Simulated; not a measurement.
Theory: DFT PBE, scalar-relativistic, plane waves, PAW. Settings: cutoff 420 eV, Γ-centred meshes spaced at most about 0.3 Å⁻¹, and about 0.25 Å⁻¹ or finer for metals (2π included), Gaussian smearing. No spin polarisation.

Each guess is relaxed in cell and atoms at zero pressure, on a coarse mesh first where it starts far from rest and then on a converged one. The steps can't lower the symmetry of the start, but it can rise. Energies are static (0 K, no zero-point motion).

Two unrelaxed guesses for HfSeS:

A.

Space group R3m:H (No. 160). a = 4.626 Å, b = 4.626 Å, c = 12.074 Å, α = 90.00°, β = 90.00°, γ = 120.00°
```json
{"atom": "Hf", "site": "3a", "symmetry": "3m", "x": "0.6667", "y": "0.3333", "z": "0.0093"}
{"atom": "Se", "site": "3a", "symmetry": "3m", "x": "0.6667", "y": "0.3333", "z": "0.1823"}
{"atom": "S", "site": "3a", "symmetry": "3m", "x": "0.3333", "y": "0.6667", "z": "0.1833"}
```

B.

Space group C222_1 (No. 20). a = 5.459 Å, b = 7.297 Å, c = 7.477 Å, α = 90.00°, β = 90.00°, γ = 90.00°
```
atom  site  symmetry       x       y       z
  Hf    4b       .2. 0.5000  0.9184  0.7500
  Se    4b       .2. 0.5000  0.6073  0.7500
   S    4a       2.. 0.0176  0.0000  0.5000
```

**Question.** Do they relax into the same structure? If not, which is lower?

**Answer.** No. B ends lower, by 69 meV/atom. A: R3m at 24.9 Å³/atom → R3m at 20.7 Å³/atom; B: C222_1 at 24.8 Å³/atom → Cmcm at 21.2 Å³/atom. Counting S or Se atoms around Hf (for each partner element, those within 1.25 times its shortest distance or 1.15 times the sum of covalent radii, where it is the nearest in units of that sum or under 1.3), the end of A has Hf 8 and the end of B has Hf 6. End of A. Conventional cell: a = 4.881 Å, c = 9.050 Å. Hf is surrounded by 1 S at 2.50 Å, 4 Se at 2.71–2.83 Å and 3 S at 2.86 Å; around Se lie 4 Hf at 2.71–2.83 Å and 3 S at 2.94 Å; around S lie 1 Hf at 2.50 Å, 3 Hf at 2.86 Å and 3 Se at 2.94 Å. End of B. Conventional cell: a = 3.469 Å, b = 11.512 Å, c = 6.375 Å. Hf is surrounded by 2 Se at 2.62 Å and 4 S at 2.62 Å; around Se lie 2 Hf at 2.62 Å; around S lie 4 Hf at 2.62 Å.

Ends held by symmetry can be saddle points. Neither end is the lowest form computed: that has space group P3m1 (No. 156), is reached from a Materials Project cell and lies 0.31 eV/atom below the better end. Spin–orbit coupling, which can matter for Hf, is left out. Some structure types and database cells were kept out of the candidates from the start, so a known form may be missing.
